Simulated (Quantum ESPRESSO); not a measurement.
In: equation of state with LDA

Crystal: In.

```
In
1.0
    -1.62547    1.62547    2.47370
     1.62547   -1.62547    2.47370
     1.62547    1.62547   -2.47370
In
1
Cartesian
  0.0000 0.0000 0.0000
```

* Program: Quantum ESPRESSO 7.5
* Task: equation of state
* Functional: LDA
* Potentials or basis: PseudoDojo 0.4.1 SR LDA standard
* Cutoff: 952 eV
* Density cutoff: 3810 eV
* k mesh: 11 × 11 × 11
* Occupations: fermi-dirac, width 0.05 eV
* Spin: no spin polarisation
* Form of the LDA correlation: PW92
* Mixing beta: 0.5
* Most SCF iterations: 120
* SCF threshold: 2e-10 Ry

| Property | Result |
| --- | --- |
| Equilibrium volume | 24.57 Å³/atom (rough: see the caveat) |
| Bulk modulus at fixed shape and positions | 49 GPa (rough) |

Energy against volume, from the lowest point:
```
volume (Å³/atom)  energy (meV/atom)
          24.575               0.00
          25.098               1.67
          25.621               6.34
          26.144              13.63
          26.666              23.23
          27.189              34.86
          27.712              48.25
```

All runs of the series together: 3.4 min on 1 thread of Arm Neoverse V2, with other jobs on the host.

Caveat: the minimum lies near or beyond the end of the volumes run; the cell was scaled at fixed shape and fractional positions, which overstates the stiffness of a crystal with free parameters, most of all of layers and chains.
